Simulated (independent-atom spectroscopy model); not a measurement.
Eu₂TiO₄: microprobe k-ratios

Material: Eu₂TiO₄, density 7.391 g/cm³ (from a DFT-relaxed cell). Simulated microprobe data: single-scattering Monte Carlo (8000 tracks, Dirac elastic cross sections, Joy-Luo stopping), k-ratios against notional pure-element standards, absorption on the way out, no fluorescence or Coster-Kronig feeding. H to Be give no line. Absorption of lines under 1 keV comes from tables that are poor there, so their k-ratios are uncertain by tens of per cent; lines near an edge of the matrix are ill-defined too.

Beam 15 keV at normal incidence, take-off angle 52.5°.

```
 line  mass share (%)  k-ratio  k / mass fraction  escaping fraction  mean depth (nm)
Eu Lα            73.1    0.651               0.89               0.96              180
Ti Kα            11.5    0.120               1.04               0.94              200
 O Kα            15.4   0.0836               0.54               0.30              260
```

Run: 0.51 s of CPU time on 1 thread of Intel(R) Xeon(R) Processor @ 2.60GHz (shared host), peak memory 0.87 GiB. The time includes the standards where they had not yet been cached.
